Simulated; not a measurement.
# WN2: tests of the settings

One table from this session's results is given with a row withheld; the runs are named, their logs left out.

Computed with an electronic-structure code (DFT PBE, scalar-relativistic, plane waves, PAW, unless a step's input says otherwise).

1 further run of the same task is left out (set aside as unsound or not needed).

### Starting point

The structure is hexagonal, space group P6_3/mmc (No. 194). Conventional cell: a = 2.923 Å, b = 2.923 Å, c = 7.761 Å, α = 90.00°, β = 90.00°, γ = 120.00°. W (site symmetry -6m2) is surrounded by 6 N at 2.09 Å. Around N (site symmetry 3m) lie 1 N at 1.40 Å.

Structure file:

```cif
data_structure
_symmetry_space_group_name_H-M 'P 1'
_symmetry_Int_Tables_number 1
_cell_length_a 2.9226
_cell_length_b 2.9226
_cell_length_c 7.7614
_cell_angle_alpha 90.000
_cell_angle_beta 90.000
_cell_angle_gamma 120.000
_cell_volume 57.41
loop_
_atom_site_label
_atom_site_type_symbol
_atom_site_fract_x
_atom_site_fract_y
_atom_site_fract_z
_atom_site_occupancy
W1 W 0.33333 0.66667 0.75000 1
W2 W 0.66667 0.33333 0.25000 1
N1 N 0.00000 0.00000 0.90959 1
N2 N 0.00000 0.00000 0.09041 1
N3 N 0.00000 0.00000 0.40959 1
N4 N 0.00000 0.00000 0.59041 1
```

The structure comes from the Materials Project (structure only); it is used as listed.

### The base input

input.yaml reads:

```yaml
crystal:
  lattice:
    - [2.9225578915, 0.0, 0.0]
    - [-1.4612789458, 2.5310093781, 0.0]
    - [0.0, 0.0, 7.76139633]
  atoms:
    - { symbol: W, position: [0.33333333, 0.66666667, 0.75] }
    - { symbol: W, position: [0.66666667, 0.33333333, 0.25] }
    - { symbol: "N", position: [0.0, 0.0, 0.9095909] }
    - { symbol: "N", position: [0.0, 0.0, 0.0904091] }
    - { symbol: "N", position: [0.0, 0.0, 0.4095909] }
    - { symbol: "N", position: [0.0, 0.0, 0.5904091] }
basis:
  ecutwfc: 420
kpoints:
  mp_grid: { grid: [12, 12, 4] }
hamiltonian:
  xc: pbe
scf:
  occupations: { method: gaussian, width: 0.02 }
output:
  forces: true
  stress: true
  eigenvalues: true
  populations: true
```

It was run beforehand and gave: -3717.8704 eV/atom at zero smearing, pressure 3.36 GPa, largest force 0.053 eV/Å, gap on the mesh 1.30 eV, in 6 SCF cycles and 5.5 s.

Set-up of the first run:

input.yaml reads:

```yaml
crystal:
  lattice:
    - [2.9225578915, 0.0, 0.0]
    - [-1.4612789458, 2.5310093781, 0.0]
    - [0.0, 0.0, 7.76139633]
  atoms:
    - { symbol: W, position: [0.3333333333, 0.6666666667, 0.75] }
    - { symbol: W, position: [0.6666666667, 0.3333333333, 0.25] }
    - { symbol: "N", position: [0.0, 0.0, 0.9095909] }
    - { symbol: "N", position: [0.0, 0.0, 0.0904091] }
    - { symbol: "N", position: [0.0, 0.0, 0.4095909] }
    - { symbol: "N", position: [0.0, 0.0, 0.5904091] }
basis:
  ecutwfc: 200
kpoints:
  mp_grid: { grid: [12, 12, 4] }
hamiltonian:
  xc: pbe
scf:
  occupations: { method: gaussian, width: 0.02 }
output:
  forces: true
  stress: true
  eigenvalues: true
relax:
  adjacent_minimum: "off"
  f_tol: 0.01
  max_steps: 60
  cell: { stress_tol: 0.05 }
```

Started as:

```sh
dft run input.yaml --threads 1 --pin off --max-ram 2560MiB --backend cpu --events-out ev --progress --plain --runs-dir out
```

Among the steps run: Relaxation, cutoff: 200 eV; Relaxation, cutoff: 250 eV; Relaxation, cutoff: 300 eV; Relaxation, cutoff: 350 eV; Relaxation, cutoff: 520 eV.

One table of the session follows, with a row left open; its other results are not shown here.

It belongs to the step «The sweep of the cutoff of a full relaxation side by side». 

```
cutoff  a (Å)  c (Å)  volume (Å³/atom)  gap on the mesh (eV)
   200  2.957  7.990             10.09                  0.33
   250      ?      ?                 ?                     ?
   300  2.932  7.794              9.67                  1.22
   350  2.931  7.787              9.66                  1.26
   520  2.931  7.786              9.65                  1.27
```

**Question.** Estimate the row for cutoff = 250.

Worked estimate for «a (Å)». A straight line through the neighbours (200, 2.957) and (300, 2.932) gives 2.957 + (2.932 − 2.957) × (250 − 200) / (300 − 200) = 2.944; a parabola fitted to 3 rows on both sides gives 2.941.

The run gave: a (Å): 2.929; c (Å): 7.791; volume (Å³/atom): 9.65; gap on the mesh (eV): 1.17. In «a (Å)» the line misses by +0.015 and the parabola by +0.012. Between these rows the values bend or scatter more than so simple an estimate can follow.

To keep in mind: The settings are coarse, so take the values as rough. Warnings in the runs' records: cutoff below recommended.

Wall time of the runs with 6 atoms in the input, where recorded: PBE single point, 5.2 s on one thread of Intel Xeon Platinum 8259CL (Skylake/Cascade Lake); PBE cell relaxation (5 runs), 39 to 56 s each on one thread of Intel Xeon at 2.7 GHz. This isn't a like-for-like benchmark. The hosts were shared with other jobs. The program was a development build.
